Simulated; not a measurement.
Relaxation of YOF

Theory: DFT PBEsol, scalar-relativistic, plane waves, PAW. (420 eV cutoff, 6×6×4 k-mesh, Gaussian smearing of 0.02 eV, no spin polarisation)

What was changed: biaxial strain in the a-b plane, c and atoms relaxed: -1.0 %.

Command:

```bash
dft run input.yaml --threads 1 --pin off --max-ram 2560MiB --backend cpu --events-out ev --progress --plain --runs-dir out
```

Input:

```yaml
crystal:
  lattice:
    - [3.7727632173, 0.0, 0.0]
    - [0.0, 3.7727632173, 0.0]
    - [0.0, 0.0, 5.4539701469]
  atoms:
    - { symbol: "Y", position: [0.5, 0.0, 0.7113592818] }
    - { symbol: "Y", position: [0.0, 0.5, 0.2886407182] }
    - { symbol: O, position: [0.0, 0.0, 0.5] }
    - { symbol: O, position: [0.5, 0.5, 0.5] }
    - { symbol: F, position: [0.5, 0.5, 0.0] }
    - { symbol: F, position: [0.0, 0.0, 0.0] }
basis:
  ecutwfc: 420
kpoints:
  mp_grid: { grid: [6, 6, 4] }
hamiltonian:
  xc: pbesol
scf:
  occupations: { method: gaussian, width: 0.02 }
output:
  forces: true
  stress: true
  eigenvalues: true
relax:
  adjacent_minimum: "off"
  f_tol: 0.008
  max_steps: 40
  cell: { stress_tol: 0.015, fix: [a, b, gamma] }
```

F is the free energy. Steps run on the plane waves of an earlier cell, but the last one, and at times one on the way, on a freshly chosen basis, so a repeated geometry can differ a little in energy. The held parts of the cell keep their stress, so P needn't end at zero.

Steps:

| step | F − F(1) (eV) | largest force component (eV/Å) | V (Å³/atom) | P (GPa) |
| --- | --- | --- | --- | --- |
| 1 | 0.0000 | 0.133 | 12.938 | 2.27 |
| 2 | -0.0007 | 0.094 | 12.924 | 2.12 |
| 3 | -0.0008 | 0.001 | 12.930 | 2.18 |
| 4 | -0.0006 | 0.000 | 12.930 | 2.17 |
| 5 | -0.0006 | 0.000 | 12.929 | 2.18 |
| 6 | -0.0006 | 0.000 | 12.929 | 2.18 |

Relaxed structure:

```cif
data_structure
_symmetry_space_group_name_H-M 'P 1'
_symmetry_Int_Tables_number 1
_cell_length_a 3.7728
_cell_length_b 3.7728
_cell_length_c 5.4502
_cell_angle_alpha 90.000
_cell_angle_beta 90.000
_cell_angle_gamma 90.000
_cell_volume 77.58
loop_
_atom_site_label
_atom_site_type_symbol
_atom_site_fract_x
_atom_site_fract_y
_atom_site_fract_z
_atom_site_occupancy
Y1 Y 0.50000 0.00000 0.71226 1
Y2 Y 0.00000 0.50000 0.28774 1
O1 O 0.00000 0.00000 0.50000 1
O2 O 0.50000 0.50000 0.50000 1
F1 F 0.50000 0.50000 0.00000 1
F2 F 0.00000 0.00000 0.00000 1
```

It takes space group P4/nmm (No. 129, tetragonal). The conventional cell has a = 3.773 Å, b = 3.773 Å, c = 5.450 Å, α = 90.00°, β = 90.00°, γ = 90.00°. Y (site symmetry 4mm) has 4 O at 2.21 Å and 4 F at 2.45 Å as nearest neighbours. O (site symmetry -4m2) has 4 Y at 2.21 Å as nearest neighbours. F (site symmetry -4m2) is surrounded by 4 Y at 2.45 Å and 4 F at 2.67 Å and 2 O at 2.73 Å.

The run converged. The run took 28 s on 1 thread of Intel(R) Xeon(R) Processor @ 2.70GHz (shared host), peak memory 0.41 GiB.